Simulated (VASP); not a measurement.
Crystal: RuN.

```
Ru N
1.0
     0.00000    2.14631    2.14631
     2.14631    0.00000    2.14631
     2.14631    2.14631    0.00000
Ru N
1 1
Direct
  0.00000 0.00000 0.00000
  0.25000 0.25000 0.25000
```

The cell comes from a database or a generator and needn't be the stable form of this composition.

The cell isn't the ideal one: Mn -> Ru on all its sites, in the parent's cell.

| Item | Value |
| --- | --- |
| Program | VASP 6.6.1 |
| Task | relaxation of cell and atoms |
| Functional | PBEsol |
| Potentials or basis | VASP PAW PBE potentials, release 64 (Ru_pv, N) |
| Cutoff | 600 eV |
| k mesh | 8 × 8 × 8 |
| Occupations | gaussian, width 0.1 eV |
| Spin | no spin polarisation |

At the start: pressure 55.9 GPa; volume 9.89 Å³/atom.

Q: How do energy, volume and symmetry change on relaxing?

A: Over 5 steps the energy falls by 228.8 meV/atom and the volume is 11.38 Å³/atom (+15.1 %); space group F-43m (No. 216, to 0.05 Å).

Step by step:
```csv
step,energy change (eV),largest force (eV/Å),pressure (GPa),volume (Å³)
1,0.0000,0.0000,55.87,19.77
2,1.1600,0.0000,-44.65,31.37
3,-0.4521,0.0000,-4.62,23.14
4,-0.4574,0.0000,-0.85,22.83
5,-0.4576,0.0000,-0.02,22.76
```

Final structure:
```
Ru N
1.0
     0.00000    2.24935    2.24935
     2.24935    0.00000    2.24935
     2.24935    2.24935    0.00000
Ru N
1 1
Direct
  0.00000 0.00000 0.00000
  0.25000 0.25000 0.25000
```

Caveat: the volume moved by over 15 % at a fixed basis, so the end points are rough; the PAW data sets were made with another functional, which shifts forces and pressure a little.

Run time: the PBEsol cell relaxation behind this (2 atoms in its input) needed 29 s of wall time on one MPI rank of Intel Xeon Platinum 8488C (Sapphire Rapids). Command: `mpirun -np 1 vasp_std > vasp.out`. The host was shared with other jobs.
